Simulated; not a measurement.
Input and command of a calculation (plane waves; scalar-relativistic PAW potentials unless the input names others):

```yaml
crystal:
  lattice:
    - [4.3212908977, 0.0, 0.0]
    - [0.0, 6.1112281945, 0.0]
    - [0.0, 0.0, 25.4819363465]
  atoms:
    - { symbol: Ga, position: [0.5, 0.5, 0.3335696269] }
    - { symbol: Sb, position: [0.0, 0.25, 0.3335696269] }
    - { symbol: Ga, position: [0.0, 0.0, 0.4183608853] }
    - { symbol: Sb, position: [0.5, 0.75, 0.4183608853] }
    - { symbol: Ga, position: [0.5, 0.510743221, 0.5080770174] }
    - { symbol: Sb, position: [0.0, 0.2611276307, 0.5022899278] }
    - { symbol: Ga, position: [0.0, -0.0502440554, 0.5718293241] }
    - { symbol: Sb, position: [0.5, 0.730381031, 0.5996065208] }
    - { symbol: Zn, position: [0.5, 1.012278557, 0.7029510251] }
basis:
  ecutwfc: "40 Ry/bohr"
kpoints:
  mp_grid: { grid: [7, 5, 1] }
hamiltonian:
  xc: pbesol
scf:
  occupations: { method: gaussian, width: 0.1 }
  max_iter: 50
output:
  forces: true
  eigenvalues: true
efield:
  axis: 3
  dipole_correction: true
  ramp_width: 0.04
```

```bash
dft run input.yaml --threads 2 --pin off --max-ram 5120MiB --backend cpu --events-out ev --progress --plain --runs-dir out
```

Task: What will the program do with this input?

Result: The program refuses it, because of a cutoff in the wrong unit (basis.ecutwfc: 420 → "40 Ry/bohr"). With the sound run's settings it is accepted.

Abridged log:
```
Error: YAML parse error: error: line 17 column 12: unknown unit factor `Ry/bohr`
  --> <input>:17:12
   |
15 |     - { symbol: Zn, position: [0.5, 1.012278557, 0.7029510251] }
16 | basis:
17 |   ecutwfc: "40 Ry/bohr"
   |            ^ unknown unit factor `Ry/bohr`
18 | kpoints:
19 |   mp_grid: { grid: [7, 5, 1] }
   |
```